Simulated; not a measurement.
## Al3GaN4: H interstitial

These are results of DFT PBE, scalar-relativistic, plane waves, PAW, not measurements. Settings: 420 eV cutoff, 2×2×2 k-mesh, shifted by half a step, Gaussian smearing of 0.01 eV, collinear spin in charge 0 alone.

Host crystal, relaxed:

```
CELL_PARAMETERS angstrom
5.08300 0.00000 -0.00018
0.00000 3.15106 0.00000
-0.00358 0.00000 5.45540
ATOMIC_POSITIONS crystal
Al 0.50017 0.50000 0.16730
Al 0.00065 0.50000 0.83503
Al 0.00094 0.00000 0.33148
Ga 0.49941 0.00000 0.66622
N 0.11010 0.00000 0.66627
N 0.12283 0.50000 0.16717
N 0.62584 0.50000 0.84123
N 0.62366 0.00000 0.32529
```

Supercell of 32 atoms, rows in host cell vectors: -1 0 -1; -1 0 1; 1 2 0. Atoms relax at the host's cell, keeping the symmetry that the supercell leaves at the site. The cell is small, so energies carry finite-size errors of tenths of an eV. The host's Kohn–Sham gap is 3.37 eV. Atoms are taken from and returned to the elements' standard states. Charged cells are corrected for image charges with the computed static dielectric tensor (mean 9.2) and aligned with the host's potential at far atoms (alignment terms reach 0.12 eV). No band-filling term is added, and the Fermi level counts from the host's valence band top.

Defect: H interstitial at (0.792, 0.500, 0.500) of the host cell.

Q: What is the formation energy of the neutral defect?

A: 2.79 eV.

Q: Does the neutral defect carry a moment, and how do its surroundings relax?

A: It changes the cell's moment by 1.00 μB. The nearest neighbours before are 2 N at 2.03 Å, 1 N at 2.04 Å, 3 Al at 2.11 Å, 1 Al at 2.34 Å, 2 Ga at 2.35 Å, 2 N at 2.43 Å; after relaxation the atoms near the site are 2 Al at 1.96 Å, 1 Al at 1.98 Å, 2 N at 2.18 Å, 1 N at 2.19 Å, 2 N at 2.31 Å, 1 N at 2.33 Å; the largest move is 0.27 Å.

Q: Charges +1, 0, -1 were computed. Which is stable where in the gap?

A: Among the charges computed the stable one is +1 at the valence band top, changing to -1 at 1.78 eV. Other sites of the defect weren't tried. Levels between neighbouring charges: (+1/0) 2.10 eV, (0/-1) 1.46 eV.

Time and hardware: 8 of the runs behind this took 1.9 to 38 s of wall time each (median 11 s), on 1 to 4 threads of Intel Xeon Platinum 8375C (Ice Lake) or Intel Xeon Platinum 8488C (Sapphire Rapids), where recorded. For example: PBE single point (32 atoms), 3.3 s on 4 threads; PBE relaxation (3 runs, 33 atoms), 17 to 38 s each on 4 threads. Launch command of the longest: `dft run input.yaml --threads 4 --pin off --max-ram 10240MiB --backend cpu --events-out ev --progress --plain --runs-dir out`. This isn't a like-for-like benchmark. Some machines were shared, and the program was a development build.
